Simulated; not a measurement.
# CsH, a database entry at a rescaled volume

```
CELL_PARAMETERS angstrom
0.00000 3.21574 3.21574
3.21574 0.00000 3.21574
3.21574 3.21574 0.00000
ATOMIC_POSITIONS crystal
Cs 0.00000 0.00000 0.00000
H 0.50000 0.50000 0.50000
```

The numbers come from plane-wave PAW DFT: PBE, no spin polarisation, 420 eV, 8×8×8 Γ-centred k points, fermi-dirac occupations (width 0.1 eV). Nothing was relaxed.

(1) What does the stress say?

(2) What do density and ELF say about some of the short contacts?

(3) How is the charge shared?

(4) What is the band gap?

Origin: a database entry at a rescaled volume.

Answers

(1) The pressure is 0.0 GPa (compression positive), so with the atoms held at these fractions the cell is close to zero pressure.

(2) Cs–H at 3.22 Å: least valence density 0.06 e/Å³ and ELF 0.09 there, a closed-shell (ionic or weak) contact. Both are smooth PAW fields, read partly inside the augmentation spheres.

(3) Bader charges in e: Cs +0.74, H -0.74. In the mean Cs gives up most and H takes most.

(4) The gap is 2.36 eV, direct at the points sampled.

Timing: the run behind this (2 atoms in its input) took 11 s (wall time) on one thread of Arm Neoverse V1, with a peak memory of 0.34 GiB. Command: `dft run input.yaml --threads 1 --pin off --max-ram 2560MiB --backend cpu --events-out ev --progress --plain --runs-dir out`. The host was shared, and the program was a development build.
